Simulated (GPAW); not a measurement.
# Al (Fm-3m) in GPAW: notebook, part 2 of 2

GPAW 26.7.0. Earlier steps stand in the parts before.

## 4. Equation of state, TPSS

File run.py:

```python
from ase import Atoms
from ase.eos import EquationOfState
from ase.io import Trajectory
from ase.units import GPa
from gpaw import GPAW, PW

atoms = Atoms(['Al'],
              cell=[[0.0, 2.024805, 2.024805],
                    [2.024805, 0.0, 2.024805],
                    [2.024805, 2.024805, 0.0]],
              scaled_positions=[[0.0, 0.0, 0.0]],
              pbc=True)

traj = Trajectory('eos.traj', 'w')
volumes, energies = [], []
for x in [0.94, 0.96, 0.98, 1.0, 1.02, 1.04, 1.06]:
    a = atoms.copy()
    a.set_cell(atoms.cell * x**(1 / 3), scale_atoms=True)
    calc = GPAW(mode=PW(600),
                xc='MGGA_X_TPSS+MGGA_C_TPSS',
                kpts={'size': (11, 11, 11), 'gamma': True},
                occupations={'name': 'fermi-dirac', 'width': 0.05},
                nbands=7,
                convergence={'density': 1e-05, 'energy': 1e-05},
                eigensolver='davidson',
                maxiter=150,
                txt=f'eos-{x:.2f}.txt')
    a.calc = calc
    energies.append(a.get_potential_energy(force_consistent=True))
    volumes.append(a.get_volume())
    p = -a.get_stress()[:3].mean() / GPa
    calc.write(f'eos-{x:.2f}.gpw')
    traj.write(a)
    print(f'{x:.2f} {volumes[-1]:10.4f} A^3 {energies[-1]:14.6f} eV {p:9.3f} GPa', flush=True)

v0, e0, B = EquationOfState(volumes, energies, eos='birchmurnaghan').fit()
print(f'V0 = {v0:.4f} A^3, E0 = {e0:.6f} eV, B0 = {B / GPa:.2f} GPa')
```

Potentials or basis: GPAW PAW data sets (gpaw-data 1.2.1), pw.

Run with:

```console
OMP_NUM_THREADS=1 python run.py
```

It converged, with:

```
Equilibrium volume : 16.22 Å³/atom (rough: see the caveat)
Bulk modulus       : 87 GPa (rough)
```

Energy against volume, from the lowest point:
| volume (Å³/atom) | energy (meV/atom) |
| --- | --- |
| 15.607 | 6.76 |
| 15.939 | 1.35 |
| 16.271 | 0.00 |
| 16.603 | 2.28 |
| 16.935 | 7.84 |
| 17.267 | 16.31 |
| 17.599 | 27.40 |

Caveat: the PAW data sets were made with another functional, which shifts forces and pressure a little.

## 5. Band structure, SOGGA

File run.py:

```python
import spglib
from ase import Atoms
from ase.dft.bandgap import bandgap
from ase.io import read, write
from ase.units import GPa
from gpaw import GPAW, PW, setup_paths

setup_paths.insert(0, '.')

atoms = read('Al.cif')
cell, positions, numbers = spglib.find_primitive(
    (atoms.cell[:], atoms.get_scaled_positions(), atoms.numbers), symprec=1e-4)
atoms = Atoms(numbers, cell=cell, scaled_positions=positions, pbc=True)

calc = GPAW(mode=PW(600),
            xc='GGA_X_SOGGA+GGA_C_PBE_SOL',
            kpts={'size': (11, 11, 11), 'gamma': True},
            occupations={'name': 'fermi-dirac', 'width': 0.05},
            nbands=7,
            convergence={'density': 1e-05, 'energy': 1e-05},
            maxiter=150,
            txt='gpaw.txt')
atoms.calc = calc
energy = atoms.get_potential_energy()
forces = atoms.get_forces()
stress = atoms.get_stress()
calc.write('gs.gpw')
write('result.traj', atoms)
print(f'Energy: {energy:.6f} eV')
print('Forces (eV/A):')
print(forces.round(4))
print('Stress (GPa):', (stress / GPa).round(3))
print('Fermi level:', round(calc.get_fermi_level(), 4), 'eV')
print(f'Gap: {bandgap(calc)[0]:.4f} eV, direct: {bandgap(calc, direct=True)[0]:.4f} eV')

path = atoms.cell.bandpath('GXWKGLUWLK,UX', npoints=60, eps=1e-4)
bs_calc = calc.fixed_density(kpts=path, symmetry='off', nbands=13,
                             convergence={'bands': 'CBM+6.0', 'eigenstates': 1e-6}, txt='bands.txt')
bs = bs_calc.band_structure()
bs.write('bs.json')
print(f'Gap on the path: {bandgap(bs_calc)[0]:.4f} eV')
```

File Al.cif:

```cif
data_Al
_cell_length_a 4.04961000
_cell_length_b 4.04961000
_cell_length_c 4.04961000
_cell_angle_alpha 90.00000000
_cell_angle_beta 90.00000000
_cell_angle_gamma 90.00000000
_space_group_name_H-M_alt 'Fm-3m'
_space_group_name_Hall '-F 4 2 3'
_space_group_IT_number 225
loop_
_space_group_symop_operation_xyz
'x,y,z'
'-x,-y,-z'
'-y,x,z'
'y,-x,-z'
'-x,-y,z'
'x,y,-z'
'y,-x,z'
'-y,x,-z'
'x,-y,-z'
'-x,y,z'
'-y,-x,-z'
'y,x,z'
'-x,y,-z'
'x,-y,z'
'y,x,-z'
'-y,-x,z'
'z,x,y'
'-z,-x,-y'
'z,-y,x'
'-z,y,-x'
'z,-x,-y'
'-z,x,y'
'z,y,-x'
'-z,-y,x'
'-z,x,-y'
'z,-x,y'
'-z,-y,-x'
'z,y,x'
'-z,-x,y'
'z,x,-y'
'-z,y,x'
'z,-y,-x'
'y,z,x'
'-y,-z,-x'
'x,z,-y'
'-x,-z,y'
'-y,z,-x'
'y,-z,x'
'-x,z,y'
'x,-z,-y'
'-y,-z,x'
'y,z,-x'
'-x,-z,-y'
'x,z,y'
'y,-z,-x'
'-y,z,x'
'x,-z,y'
'-x,z,-y'
'x,y+1/2,z+1/2'
'-x,-y+1/2,-z+1/2'
'-y,x+1/2,z+1/2'
[... 62 lines left out ...]
'-z+1/2,-x,-y+1/2'
'z+1/2,-y,x+1/2'
'-z+1/2,y,-x+1/2'
'z+1/2,-x,-y+1/2'
'-z+1/2,x,y+1/2'
'z+1/2,y,-x+1/2'
'-z+1/2,-y,x+1/2'
'-z+1/2,x,-y+1/2'
'z+1/2,-x,y+1/2'
'-z+1/2,-y,-x+1/2'
'z+1/2,y,x+1/2'
'-z+1/2,-x,y+1/2'
'z+1/2,x,-y+1/2'
'-z+1/2,y,x+1/2'
'z+1/2,-y,-x+1/2'
'y+1/2,z,x+1/2'
'-y+1/2,-z,-x+1/2'
'x+1/2,z,-y+1/2'
'-x+1/2,-z,y+1/2'
'-y+1/2,z,-x+1/2'
'y+1/2,-z,x+1/2'
'-x+1/2,z,y+1/2'
'x+1/2,-z,-y+1/2'
'-y+1/2,-z,x+1/2'
'y+1/2,z,-x+1/2'
'-x+1/2,-z,-y+1/2'
'x+1/2,z,y+1/2'
'y+1/2,-z,-x+1/2'
'-y+1/2,z,x+1/2'
'x+1/2,-z,y+1/2'
'-x+1/2,z,-y+1/2'
'x+1/2,y+1/2,z'
'-x+1/2,-y+1/2,-z'
'-y+1/2,x+1/2,z'
'y+1/2,-x+1/2,-z'
'-x+1/2,-y+1/2,z'
'x+1/2,y+1/2,-z'
'y+1/2,-x+1/2,z'
'-y+1/2,x+1/2,-z'
'x+1/2,-y+1/2,-z'
'-x+1/2,y+1/2,z'
'-y+1/2,-x+1/2,-z'
'y+1/2,x+1/2,z'
'-x+1/2,y+1/2,-z'
'x+1/2,-y+1/2,z'
'y+1/2,x+1/2,-z'
'-y+1/2,-x+1/2,z'
'z+1/2,x+1/2,y'
'-z+1/2,-x+1/2,-y'
'z+1/2,-y+1/2,x'
'-z+1/2,y+1/2,-x'
'z+1/2,-x+1/2,-y'
'-z+1/2,x+1/2,y'
'z+1/2,y+1/2,-x'
'-z+1/2,-y+1/2,x'
'-z+1/2,x+1/2,-y'
'z+1/2,-x+1/2,y'
'-z+1/2,-y+1/2,-x'
'z+1/2,y+1/2,x'
'-z+1/2,-x+1/2,y'
'z+1/2,x+1/2,-y'
'-z+1/2,y+1/2,x'
'z+1/2,-y+1/2,-x'
'y+1/2,z+1/2,x'
'-y+1/2,-z+1/2,-x'
'x+1/2,z+1/2,-y'
'-x+1/2,-z+1/2,y'
'-y+1/2,z+1/2,-x'
'y+1/2,-z+1/2,x'
'-x+1/2,z+1/2,y'
'x+1/2,-z+1/2,-y'
'-y+1/2,-z+1/2,x'
'y+1/2,z+1/2,-x'
'-x+1/2,-z+1/2,-y'
'x+1/2,z+1/2,y'
'y+1/2,-z+1/2,-x'
'-y+1/2,z+1/2,x'
'x+1/2,-z+1/2,y'
'-x+1/2,z+1/2,-y'
loop_
_atom_site_label
_atom_site_type_symbol
_atom_site_symmetry_multiplicity
_atom_site_Wyckoff_symbol
_atom_site_fract_x
_atom_site_fract_y
_atom_site_fract_z
_atom_site_occupancy
Al1 Al 4 a 0.0000000000 0.0000000000 0.0000000000 1
```

Potentials or basis: PAW data sets generated in the run's folder for this functional, pw.

Run with:

```console
gpaw-setup -f GGA_X_SOGGA+GGA_C_PBE_SOL Al
OMP_NUM_THREADS=1 python run.py
```

The run converged. Its results:

```
Free energy             : -4.1264 eV
Pressure                : -1.9 GPa
Band gap along the path : none (metal or under the smearing width)
```

Levels at the corners of the path, in eV from the Fermi level:
| point | band 1 | band 2 | band 3 | band 4 | band 5 |
| --- | --- | --- | --- | --- | --- |
| Γ | -11.10 | 12.57 | 12.57 | 12.57 | 13.99 |
| X | -2.91 | -1.62 | 5.25 | 5.55 | 5.55 |
| W | -0.85 | -0.85 | 0.16 | 1.06 | 15.79 |
| K | -1.88 | -1.36 | -0.43 | 6.52 | 8.16 |
| Γ | -11.10 | 12.57 | 12.57 | 12.57 | 13.99 |
| L | -4.58 | -4.38 | 11.32 | 11.32 | 11.41 |
| U | -1.88 | -1.36 | -0.43 | 6.52 | 8.16 |
| W | -0.85 | -0.85 | 0.16 | 1.06 | 15.79 |
| L | -4.58 | -4.38 | 11.32 | 11.32 | 11.41 |
| K | -1.88 | -1.36 | -0.43 | 6.52 | 8.16 |
| U | -1.88 | -1.36 | -0.43 | 6.52 | 8.16 |
| X | -2.91 | -1.62 | 5.25 | 5.55 | 5.55 |

## 6. Equation of state, TASK

File run.py:

```python
from ase.eos import EquationOfState
from ase.io import Trajectory, read
from ase.units import GPa
from gpaw import GPAW, PW

atoms = read('Al.xyz')

traj = Trajectory('eos.traj', 'w')
volumes, energies = [], []
for x in [0.94, 0.96, 0.98, 1.0, 1.02, 1.04, 1.06]:
    a = atoms.copy()
    a.set_cell(atoms.cell * x**(1 / 3), scale_atoms=True)
    calc = GPAW(mode=PW(600),
                xc='MGGA_X_TASK+LDA_C_PW',
                kpts={'size': (11, 11, 11), 'gamma': True},
                occupations={'name': 'fermi-dirac', 'width': 0.05},
                nbands=7,
                convergence={'density': 1e-05, 'energy': 1e-05},
                maxiter=150,
                txt=f'eos-{x:.2f}.txt')
    a.calc = calc
    energies.append(a.get_potential_energy(force_consistent=True))
    volumes.append(a.get_volume())
    p = -a.get_stress()[:3].mean() / GPa
    calc.write(f'eos-{x:.2f}.gpw')
    traj.write(a)
    print(f'{x:.2f} {volumes[-1]:10.4f} A^3 {energies[-1]:14.6f} eV {p:9.3f} GPa', flush=True)

v0, e0, B = EquationOfState(volumes, energies, eos='birchmurnaghan').fit()
print(f'V0 = {v0:.4f} A^3, E0 = {e0:.6f} eV, B0 = {B / GPa:.2f} GPa')
```

File Al.xyz:

```xyz
1
Lattice="0.0000000000 2.0248050000 2.0248050000 2.0248050000 0.0000000000 2.0248050000 2.0248050000 2.0248050000 0.0000000000" Properties=species:S:1:pos:R:3 pbc="T T T"
Al     0.0000000000      0.0000000000      0.0000000000
```

Potentials or basis: GPAW PAW data sets (gpaw-data 1.2.1), pw.

Run with:

```console
OMP_NUM_THREADS=1 python run.py
```

The log of the run:

```text
__  _  _
 | _ |_)|_||  |
 |__||  | ||/\| - 26.7.0

Input parameters:
  mode=PW(ecut=600.0),
  convergence={'density': 1e-05, 'energy': 1e-05},
  kpts=MonkhorstPack(size=(11, 11, 11), gamma=True),
  maxiter=150,
  nbands=7,
  occupations=Occupations(name='fermi-dirac', width=0.05),
  xc=XC(name='MGGA_X_TASK+LDA_C_PW')

Diagonalizing LCAO Hamiltonian
Converting LCAO to pw mode

       Al

Atoms  # Å, Bohr magnetons
|   | symbol |        x |        y |        z |    initial magnetic moments |
|---|--------|----------|----------|----------|-----------------------------|
| 0 |     Al | 0.000000 | 0.000000 | 0.000000 | ( 0.0000,  0.0000,  0.0000) |

Unit cell  # Å
| periodic |        x |        y |        z |  lengths |    angles |
|----------|----------|----------|----------|----------|-----------|
|      yes | 0.000000 | 1.983471 | 1.983471 | 2.805051 | 60.000000 |
|      yes | 1.983471 | 0.000000 | 1.983471 | 2.805051 | 60.000000 |
|      yes | 1.983471 | 1.983471 | 0.000000 | 2.805051 | 60.000000 |

Number of symmetries: 48
Symmetry operations  # r_c * U_cc + t_c -> r_c
|    | kind |            matrix            |
|----|------|------------------------------|
|  0 |  σ   |  1, 0, 0,  1, 0,-1,  1,-1, 0 |
|  1 |  C2  |  1, 0, 0,  1,-1, 0,  1, 0,-1 |
|  2 |  E   |  1, 0, 0,  0, 1, 0,  0, 0, 1 |
|  3 |  σ   |  1, 0, 0,  0, 0, 1,  0, 1, 0 |
|  4 |  C4  |  1, 0,-1,  1, 0, 0,  1,-1, 0 |
|  5 |  S6  |  1, 0,-1,  1,-1, 0,  1, 0, 0 |
|  6 |  σ   |  1, 0,-1,  0, 1,-1,  0, 0,-1 |
|  7 |  C3  |  1, 0,-1,  0, 0,-1,  0, 1,-1 |
|  8 |  S6  |  1,-1, 0,  1, 0, 0,  1, 0,-1 |
|  9 |  C4  |  1,-1, 0,  1, 0,-1,  1, 0, 0 |
| 10 |  C3  |  1,-1, 0,  0,-1, 1,  0,-1, 0 |
| 11 |  σ   |  1,-1, 0,  0,-1, 0,  0,-1, 1 |
| 12 |  σ   |  0, 1, 0,  1, 0, 0,  0, 0, 1 |
| 13 |  C4  |  0, 1, 0,  0, 1,-1, -1, 1, 0 |
| 14 |  C3  |  0, 1, 0,  0, 0, 1,  1, 0, 0 |
| 15 |  S6  |  0, 1, 0, -1, 1, 0,  0, 1,-1 |
| 16 |  C2  |  0, 1,-1,  1, 0,-1,  0, 0,-1 |
| 17 |  σ   |  0, 1,-1,  0, 1, 0, -1, 1, 0 |
| 18 |  S4  |  0, 1,-1,  0, 0,-1,  1, 0,-1 |
| 19 |  C4  |  0, 1,-1, -1, 1, 0,  0, 1, 0 |
| 20 |  C3  |  0, 0, 1,  1, 0, 0,  0, 1, 0 |
| 21 |  σ   |  0, 0, 1,  0, 1, 0,  1, 0, 0 |
| 22 |  S6  |  0, 0, 1,  0,-1, 1, -1, 0, 1 |
| 23 |  C4  |  0, 0, 1, -1, 0, 1,  0,-1, 1 |
| 24 |  S4  |  0, 0,-1,  1, 0,-1,  0, 1,-1 |
| 25 |  C3  |  0, 0,-1,  0, 1,-1,  1, 0,-1 |
| 26 |  C2  |  0, 0,-1,  0,-1, 0, -1, 0, 0 |
| 27 |  S6  |  0, 0,-1, -1, 0, 0,  0,-1, 0 |
| 28 |  S4  |  0,-1, 1,  1,-1, 0,  0,-1, 0 |
| 29 |  C4  |  0,-1, 1,  0, 0, 1, -1, 0, 1 |
| 30 |  C2  |  0,-1, 1,  0,-1, 0,  1,-1, 0 |
| 31 |  σ   |  0,-1, 1, -1, 0, 1,  0, 0, 1 |
| 32 |  C3  |  0,-1, 0,  1,-1, 0,  0,-1, 1 |
| 33 |  S6  |  0,-1, 0,  0, 0,-1, -1, 0, 0 |
| 34 |  S4  |  0,-1, 0,  0,-1, 1,  1,-1, 0 |
| 35 |  C2  |  0,-1, 0, -1, 0, 0,  0, 0,-1 |
| 36 |  C2  | -1, 1, 0,  0, 1, 0,  0, 1,-1 |
| 37 |  S6  | -1, 1, 0,  0, 1,-1,  0, 1, 0 |
| 38 |  S4  | -1, 1, 0, -1, 0, 1, -1, 0, 0 |
| 39 |  C3  | -1, 1, 0, -1, 0, 0, -1, 0, 1 |
| 40 |  S6  | -1, 0, 1,  0, 0, 1,  0,-1, 1 |
| 41 |  C2  | -1, 0, 1,  0,-1, 1,  0, 0, 1 |
| 42 |  C3  | -1, 0, 1, -1, 1, 0, -1, 0, 0 |
| 43 |  S4  | -1, 0, 1, -1, 0, 0, -1, 1, 0 |
| 44 |  C2  | -1, 0, 0,  0, 0,-1,  0,-1, 0 |
| 45 |  i   | -1, 0, 0,  0,-1, 0,  0, 0,-1 |
| 46 |  σ   | -1, 0, 0, -1, 1, 0, -1, 0, 1 |
| 47 |  C2  | -1, 0, 0, -1, 0, 1, -1, 1, 0 |

BZ-sampling:
  Number of BZ points: 1331
  Number of IBZ points: 56

  Monkhorst-Pack size: [11, 11, 11]
  Monkhorst-Pack shift: [0, 0, 0]

K-points  # in reciprocal-cell coordinates
|     |                                coordinates |     weight |
|-----|--------------------------------------------|------------|
|   0 | (  0.00000000,   0.00000000,   0.00000000) | 0.00075131 |
|   1 | (  0.09090909,   0.09090909,   0.00000000) | 0.00450789 |
|   2 | (  0.09090909,   0.09090909,   0.09090909) | 0.00601052 |
|   3 | (  0.18181818,   0.09090909,   0.09090909) | 0.00901578 |
|   4 | (  0.18181818,   0.18181818,   0.00000000) | 0.00450789 |
|   5 | (  0.18181818,   0.18181818,   0.09090909) | 0.01803156 |
|   6 | (  0.18181818,   0.18181818,   0.18181818) | 0.00601052 |
|   7 | (  0.27272727,   0.18181818,   0.09090909) | 0.01803156 |
|   8 | (  0.27272727,   0.18181818,   0.18181818) | 0.01803156 |
|   9 | (  0.27272727,   0.27272727,   0.00000000) | 0.00450789 |
| ... |                                            |            |
|  55 | (  0.45454545,   0.45454545,   0.45454545) | 0.00601052 |

Plane wave coefficients: 534
Cutoff: 600.0 eV

Spin-components: 1 (collinear spins)
Bands:           7
Projectors:      5
Spin-degeneracy: 2
Datatype:        complex128

Parallelization:
  kpt:    1
  domain: 1
  band:   1

Density:
  Valence electrons: 3.0
  Components: 1
  Grid points: [16 16 16]
  Charge: 0.0  # |e|

Potential:
  Grid points: [16 16 16]

species:
  Al:
    name:    Aluminium
    Z:       13.0
    valence: 3
    core:    10
    charge:  0.0  # [|e|]
    compensation charges:
      type: gauss
      rc: 0.34  # [Å]
      lmax: 2
    cutoffs:
      filter: 1.91  # [Å]
      core: 2.36  # [Å]
    projectors
    | kind |    occ | energy [eV] | rcut [Å] |
    |------|--------|-------------|----------|
    |   3s |  2.000 |      -7.753 |    1.085 |
    |   3p |  1.000 |      -2.712 |    1.085 |
    |    s |        |      19.459 |    1.085 |
    |    p |        |      24.499 |    1.085 |
    |    d |        |       0.000 |    1.085 |

    Using partial waves for Al as LCAO basis

Reference energy: -6603.423265  # eV

eigensolver:
  PPCG
  Converge bands: occupied
  niter=2

density mixing:
  MSR1-Mixer
  Pratt-step length: 0.05
  Maximum mixing coefficient: 0.75
  Old densities: 10
  SVD Regularization: 0.005
  Good broyden scale: 1.0
  Trust region scale: 1.0
  Backstep threshold: 4.0
  History deletion threshold: 6.0
  Fourier metric: weight=20.0, sigma=0.015

occupation numbers:
  Fermi-Dirac:
    width: 0.0500  # eV

poisson solver:
  ecut: 4800.0  # eV

xc functional:
  name: MGGA_X_TASK+LDA_C_PW with 2 nearest neighbor stencil

convergence criteria:
- Maximum integral of absolute [dens]ity change: 1e-05 electrons / valence electron
- Maximum [total energy] change in last 3 cyles: 1e-05 eV / valence electron
- Maximum integral of absolute [eigenst]ate change: 4e-08 eV^2 / valence electron
maximum number of iterations: 150

SCF iterations
|iter     | |      energy | eigst |  dens |
|---------|-|-------------|-------|-------|
|iter:   1| |   -4.517146 | +0.06 |       |
|iter:   2| |   -4.341670 | -1.53 | -0.93 |
|iter:   3| |-16388.685121 | +4.23 | -0.90 |
|iter:   4| |   -2.298737 | +2.80 | +1.69 |
|iter:   5| |   -4.534990 | -0.34 | -1.25 |
|iter:   6| |   -4.564578 | -2.69 | -1.35 |
|iter:   7| |   -4.568104 | -4.08 | -1.52 |
|iter:   8| |   -4.574670 | -4.06 | -1.56 |
|iter:   9| |   -4.574671 | -4.44 | -2.17 |
|iter:  10| |   -4.574923 | -5.82 | -2.17 |
|iter:  11| |   -4.575078 | -5.89 | -2.35 |
|iter:  12| |   -4.575113 | -6.58 | -2.66 |
|iter:  13| |   -4.575123 | -7.06 | -2.91 |
|iter:  14| |   -4.575126c| -7.47c| -3.13 |
|iter:  15| |   -4.575126c| -7.29 | -3.37 |
|iter:  16| |   -4.575126c| -8.00c| -5.15c|

Converged in 16 steps
Energy contributions relative to reference atoms: (reference = -6603.423265)

Energy contributions:
  Kinetic:          -3.078539
  Coulomb:           5.080000
  Zero:             -0.024068
  External:          0.000000
  Xc:               -6.551017
  Entropy:          -0.003004
  Spinorbit:         0.000000
  ----------------------------
  Free energy:      -4.576628
  Extrapolated:     -4.575126

dipole moment: (-6.746228, -6.746228, -6.746228)  # |e|*Ang

Fermi level: 8.098
Eigenvalues  # (at kpt = [0.000, 0.000, 0.000])
| band index |      eig [eV] | occ [0-2] |
|------------|---------------|-----------|
|          0 |        -5.116 |     2.000 |
|          1 |        22.817 |     0.000 |
|          2 |        22.817 |     0.000 |
|          3 |        22.817 |     0.000 |
|          4 |        25.917 |     0.000 |
|          5 |        25.917 |     0.000 |
|          6 |        25.917 |     0.000 |

No gap
No difference between direct/indirect transitions

Stress tensor  # eV/Ang^3
|         x |         y |         z |
|-----------|-----------|-----------|
| -0.045563 |  0.000000 |  0.000000 |
|  0.000000 | -0.045563 | -0.000000 |
|  0.000000 | -0.000000 | -0.045563 |

# Writing to eos-0.94.gpw (mode='')
```

What came out:

```
Equilibrium volume : 16.73 Å³/atom (rough: see the caveat)
Bulk modulus       : 90 GPa (rough)
```

Energy against volume, from the lowest point:
| volume (Å³/atom) | energy (meV/atom) |
| --- | --- |
| 15.607 | 23.83 |
| 15.939 | 11.25 |
| 16.271 | 3.47 |
| 16.603 | 0.00 |
| 16.935 | 0.41 |
| 17.267 | 4.30 |
| 17.599 | 11.29 |

Caveat: the PAW data sets were made with another functional, which shifts forces and pressure a little.

## 7. Comparison with measurements

Step 3. Measured bulk modulus of Al: 76.9 GPa (quoted in “The interpretation of polycrystalline coherent inelastic neutron scattering from aluminium”, 2013, pmc:3831299). This calculation gives 87 GPa (+13.8 %). The fit is for a static lattice scaled at fixed shape and fixed fractional positions. The cell as given is a measured one (16.60 Å³/atom); AM05 puts the equilibrium volume -2.8 % from it, thermal expansion not counted.
